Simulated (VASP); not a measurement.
RuN:

```
CELL_PARAMETERS angstrom
0.00000 2.28214 2.28214
2.28214 0.00000 2.28214
2.28214 2.28214 0.00000
ATOMIC_POSITIONS crystal
Ru 0.00000 0.00000 0.00000
N 0.25000 0.25000 0.25000
```

The cell comes from a database or a generator and needn't be the stable form of this composition.

Program: VASP 6.6.1. Alike in all runs: potentials or basis VASP PAW PBE potentials, release 64 (Ru_pv, N); no spin polarisation; cell as given; k mesh 10 × 10 × 10; cutoff (eV) 520.

Q: Order these runs on this cell by their pressure, lowest first.
A. level r2SCAN+U; U Ru d U = 1 eV, J = 1.0 eV; smearing tetrahedron; LDAUTYPE 2; hund's J 1
B. level PBEsol+D3(BJ); smearing tetrahedron; other keys NELMIN = 4; ISMEAR = -5; SIGMA = 0.3
C. level BLYP+D4; smearing fermi-dirac 0.1 eV; other keys LREAL = Auto; ALGO = Fast

A: B (-15.1 GPa), A (-6.0 GPa), C (-1.2 GPa).

Caveats: pairwise dispersion overbinds metals, which lowers pressure and volume (some runs); tetrahedron occupations give inexact forces and stress in metals (some runs); the PAW data sets were made with another functional, which shifts forces and pressure a little (some runs); so large a pressure means that the cell lies far from this level's equilibrium, or that cutoff or potentials fall short (some runs); the potentials were made for another functional, which shifts forces and pressure (some runs); U without spin polarisation on a metal has little footing (some runs).

Timing: 3 timed runs behind this (inputs of 2 atoms) took 9.4 to 33 s of wall time each, on one MPI rank of Intel Xeon Platinum 8488C (Sapphire Rapids). Launch command: `mpirun -np 1 vasp_std > vasp.out`. The hosts were shared with other jobs, which can slow a run.
